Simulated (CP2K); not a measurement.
# MnBr2 (P-3m1) in CP2K: settings compared, part 2 of 3

CP2K 2026.2. Earlier steps stand in the parts before.

## 3. Band structure, LDA, collinear spin, ferromagnetic start

Input file mnbr2_bands.inp:

```
&GLOBAL
  PROJECT mnbr2_bands
  RUN_TYPE ENERGY_FORCE
  PRINT_LEVEL LOW
&END GLOBAL
&FORCE_EVAL
  METHOD QS
  STRESS_TENSOR ANALYTICAL
  &DFT
    BASIS_SET_FILE_NAME BASIS_MOLOPT_UZH
    BASIS_SET_FILE_NAME BASIS_MOLOPT_UCL
    POTENTIAL_FILE_NAME GTH_POTENTIALS
    UKS T
    MULTIPLICITY 6
    &MGRID
      CUTOFF 500
      REL_CUTOFF 60
      NGRIDS 4
    &END MGRID
    &QS
      METHOD GPW
      EPS_DEFAULT 1.0E-9
    &END QS
    &KPOINTS
      SCHEME MONKHORST-PACK 8 8 5
      GAMMA_CENTERED T
      SYMMETRY T
      SYMMETRY_BACKEND SPGLIB
    &END KPOINTS
    &SCF
      SCF_GUESS ATOMIC
      EPS_SCF 1.0E-6
      MAX_SCF 150
      ADDED_MOS 15 20
      CHOLESKY OFF
      EPS_EIGVAL 1.0E-7
      &DIAGONALIZATION ON
        ALGORITHM STANDARD
      &END DIAGONALIZATION
      &MIXING ON
        METHOD PULAY_MIXING
        ALPHA 0.4
        BETA 1.5
        NBUFFER 6
      &END MIXING
      &SMEAR ON
        METHOD FERMI_DIRAC
        ELECTRONIC_TEMPERATURE [K] 580.226
      &END SMEAR
    &END SCF
    &XC
      &XC_FUNCTIONAL
        &LDA_X
        &END LDA_X
        &LDA_C_PW
        &END LDA_C_PW
      &END XC_FUNCTIONAL
    &END XC
    &PRINT
      &KPOINTS ON
      &END KPOINTS
      &MULLIKEN ON
      &END MULLIKEN
      &MO ON
        ENERGIES T
        OCCUPATION_NUMBERS T
        &EACH
          QS_SCF 0
        &END EACH
        ADD_LAST NUMERIC
      &END MO
      &BAND_STRUCTURE
        FILE_NAME bands.bs
        ADDED_MOS 2
        &KPOINT_SET
          UNITS B_VECTOR
          NPOINTS 6
          SPECIAL_POINT GAMMA 0.00000000 0.00000000 0.00000000
          SPECIAL_POINT M 0.50000000 0.00000000 0.00000000
          SPECIAL_POINT K 0.33333333 0.33333333 0.00000000
          SPECIAL_POINT GAMMA 0.00000000 0.00000000 0.00000000
          SPECIAL_POINT A 0.00000000 0.00000000 0.50000000
          SPECIAL_POINT L 0.50000000 0.00000000 0.50000000
          SPECIAL_POINT H 0.33333333 0.33333333 0.50000000
          SPECIAL_POINT A 0.00000000 0.00000000 0.50000000
        &END KPOINT_SET
        &KPOINT_SET
          UNITS B_VECTOR
          NPOINTS 6
          SPECIAL_POINT L 0.50000000 0.00000000 0.50000000
          SPECIAL_POINT M 0.50000000 0.00000000 0.00000000
        &END KPOINT_SET
        &KPOINT_SET
          UNITS B_VECTOR
          NPOINTS 6
          SPECIAL_POINT K 0.33333333 0.33333333 0.00000000
          SPECIAL_POINT H 0.33333333 0.33333333 0.50000000
        &END KPOINT_SET
      &END BAND_STRUCTURE
    &END PRINT
  &END DFT
  &SUBSYS
    &CELL
      A 3.8200000000 0.0000000000 0.0000000000
      B -1.9100000000 3.3082170425 0.0000000000
      C 0.0000000000 0.0000000000 6.1900000000
      PERIODIC XYZ
    &END CELL
    &COORD
      SCALED
      Br  0.6666666667 0.3333333333 0.7500000000
      Br  0.3333333333 0.6666666667 0.2500000000
      Mn  0.0000000000 0.0000000000 0.0000000000
    &END COORD
    &KIND Br
      BASIS_SET TZVP-MOLOPT-PBE-GTH-q7
      POTENTIAL GTH-PADE-q7
    &END KIND
    &KIND Mn
      BASIS_SET TZVP-MOLOPT-SR-GTH-q15
      POTENTIAL GTH-PADE-q15
      MAGNETIZATION 4.0
    &END KIND
    &PRINT
      &ATOMIC_COORDINATES ON
      &END ATOMIC_COORDINATES
      &CELL ON
      &END CELL
    &END PRINT
  &END SUBSYS
  &PRINT
    &FORCES ON
    &END FORCES
    &STRESS_TENSOR ON
    &END STRESS_TENSOR
  &END PRINT
&END FORCE_EVAL
```

Potentials or basis: GTH_POTENTIALS Br GTH-PADE-q7, Mn GTH-PADE-q15; TZVP-MOLOPT-PBE-GTH, TZVP-MOLOPT-SR-GTH basis.

Started as:

```bash
OMP_NUM_THREADS=1 cp2k.psmp -i mnbr2_bands.inp -o mnbr2_bands.out
```

mnbr2_bands.out:

```text

 CP2K| version string:                                       CP2K version 2026.2
 CP2K| Input file name                                           mnbr2_bands.inp

 GLOBAL| Force Environment number                                              1
 GLOBAL| Basis set file name                                    BASIS_MOLOPT_UZH
 GLOBAL| Potential file name                                      GTH_POTENTIALS
 GLOBAL| MM Potential file name                                     MM_POTENTIAL
 GLOBAL| Coordinate file name                                      __STD_INPUT__
 GLOBAL| Method name                                                        CP2K
 GLOBAL| Project name                                                mnbr2_bands
 GLOBAL| Run type                                                   ENERGY_FORCE
 GLOBAL| FFT library                                                       FFTW3
[... 5 lines left out ...]
 GLOBAL| Global print level                                                  LOW
 GLOBAL| Total number of message passing processes                             1
 GLOBAL| Number of threads for this process                                    1
 GLOBAL| CPU model name                                                  UNKNOWN

 CELL| Volume [angstrom^3]:                                            78.225439
 CELL| Vector a [angstrom]:       3.820     0.000     0.000   |a| =     3.820000
 CELL| Vector b [angstrom]:      -1.910     3.308     0.000   |b| =     3.820000
 CELL| Vector c [angstrom]:       0.000     0.000     6.190   |c| =     6.190000
 CELL| Angle (b,c), alpha [degree]:                                    90.000000
 CELL| Angle (a,c), beta  [degree]:                                    90.000000
 CELL| Angle (a,b), gamma [degree]:                                   120.000000
 CELL| Numerically orthorhombic:                                              NO
 CELL| Periodicity                                                           XYZ

 CELL_REF| Volume [angstrom^3]:                                        78.225439
 CELL_REF| Vector a [angstrom     3.820     0.000     0.000   |a| =     3.820000
 CELL_REF| Vector b [angstrom    -1.910     3.308     0.000   |b| =     3.820000
 CELL_REF| Vector c [angstrom     0.000     0.000     6.190   |c| =     6.190000
 CELL_REF| Angle (b,c), alpha [degree]:                                90.000000
 CELL_REF| Angle (a,c), beta  [degree]:                                90.000000
 CELL_REF| Angle (a,b), gamma [degree]:                               120.000000
 CELL_REF| Numerically orthorhombic:                                          NO
 CELL_REF| Periodicity                                                       XYZ
[... 9 lines left out ...]
 TOTAL NUMBERS AND MAXIMUM NUMBERS

[... 696 lines left out ...]
 MO| Band gap:            0.139355 a.u.          3.792039 eV

 [... the levels of further k-points ...]

  Integrated spin density:                                          4.9999998363
  Integrated absolute spin density:                                 4.9999998363

 !-----------------------------------------------------------------------------!
                     Mulliken Population Analysis

 #  Atom  Element  Kind  Atomic population (alpha,beta) Net charge  Spin moment
       1     Br       1         3.572473     3.447428    -0.019900     0.125045
       2     Br       1         3.572473     3.447427    -0.019900     0.125045
       3     Mn       2         9.855054     5.105145     0.039801     4.749909
 # Total charge and spin       17.000000    12.000000     0.000000     5.000000

 !-----------------------------------------------------------------------------!

 KPOINTS| Band Structure Calculation
 KPOINTS| Number of k-point sets                                               3
 KPOINTS| Number of added MOs/bands                                            2
 KPOINTS| Number of k-points in set    1                                      43
 KPOINTS| In units of b-vector [2pi/Bohr]
 KPOINTS| Special point     1       GAMMA     0.000000     0.000000     0.000000
 KPOINTS| Special point     2           M     0.500000     0.000000     0.000000
 KPOINTS| Special point     3           K     0.333333     0.333333     0.000000
 KPOINTS| Special point     4       GAMMA     0.000000     0.000000     0.000000
 KPOINTS| Special point     5           A     0.000000     0.000000     0.500000
 KPOINTS| Special point     6           L     0.500000     0.000000     0.500000
 KPOINTS| Special point     7           H     0.333333     0.333333     0.500000
 KPOINTS| Special point     8           A     0.000000     0.000000     0.500000
 KPOINTS| Number of k-points in set    2                                       7
 KPOINTS| In units of b-vector [2pi/Bohr]
 KPOINTS| Special point     1           L     0.500000     0.000000     0.500000
 KPOINTS| Special point     2           M     0.500000     0.000000     0.000000
 KPOINTS| Number of k-points in set    3                                       7
 KPOINTS| In units of b-vector [2pi/Bohr]
 KPOINTS| Special point     1           K     0.333333     0.333333     0.000000
 KPOINTS| Special point     2           H     0.333333     0.333333     0.500000

 ENERGY| Total FORCE_EVAL ( QS ) energy [hartree]           -131.076490135977139

 FORCES| Atomic forces [hartree/bohr]
 FORCES|   Atom     x               y               z               |f|
 FORCES|      1 -1.05184936E-09 -4.26342708E-09  1.00728376E-02   1.00728376E-02
 FORCES|      2  6.90755625E-10  1.67323981E-09 -1.00728351E-02   1.00728351E-02
 FORCES|      3  3.61561050E-10  2.58959349E-09 -2.48648911E-09   3.60823349E-09
 FORCES| Sum     4.67316579E-13 -5.93775321E-13 -3.98859557E-13
 FORCES| Total atomic force                                       8.54425458E-13

 STRESS| Analytical stress tensor [bar]
 STRESS|                        x                   y                   z
 STRESS|      x       -3.24581883247E+04   2.02468057387E-04   2.11763855736E-03
 STRESS|      y        2.02468057387E-04  -3.24581677074E+04  -1.88877836914E-02
 STRESS|      z        2.11763855736E-03  -1.88877836914E-02  -3.52503556056E+04
 STRESS| 1/3 Trace                                            -3.33889038792E+04
 STRESS| Determinant                                          -3.71374241765E+13

 STRESS| Eigenvectors and eigenvalues of the analytical stress tensor [bar]
 STRESS|                        1                   2                   3
 STRESS| Eigenvalues  -3.52503556057E+04  -3.24581883267E+04  -3.24581677052E+04
 STRESS|      x          -0.000000758422      0.999951793847      0.009818858480
 STRESS|      y           0.000006764510     -0.009818858474      0.999951793824
 STRESS|      z           0.999999999977      0.000000824805     -0.000006756737
```

Run time: 47 s. Hardware: 1 thread of Arm Neoverse V1, shared host; peak memory 0.4 GiB.

Results:

- Free energy: -3566.7727 eV
- Pressure: -3.3 GPa
- Largest force: 0.518 eV/Å
- Net moment: 5.00 μB per cell
- Absolute moment: 5.00 μB per cell
- Site moments: Br +0.13; Mn +4.75 μB
- Mulliken charges: Br -0.02; Mn +0.04 e

Forces on the atoms (eV/Å):
```
Br   0.000  0.000  0.518
Br   0.000  0.000 -0.518
Mn   0.000  0.000  0.000
```

Caveat: Mulliken charges move with the basis; the cell's inner coordinates are idealised or old, which leaves forces on the atoms; the basis of atomic orbitals isn't converged, which shifts pressures, moduli and gaps.

(Part 2 of 3 ends here.)
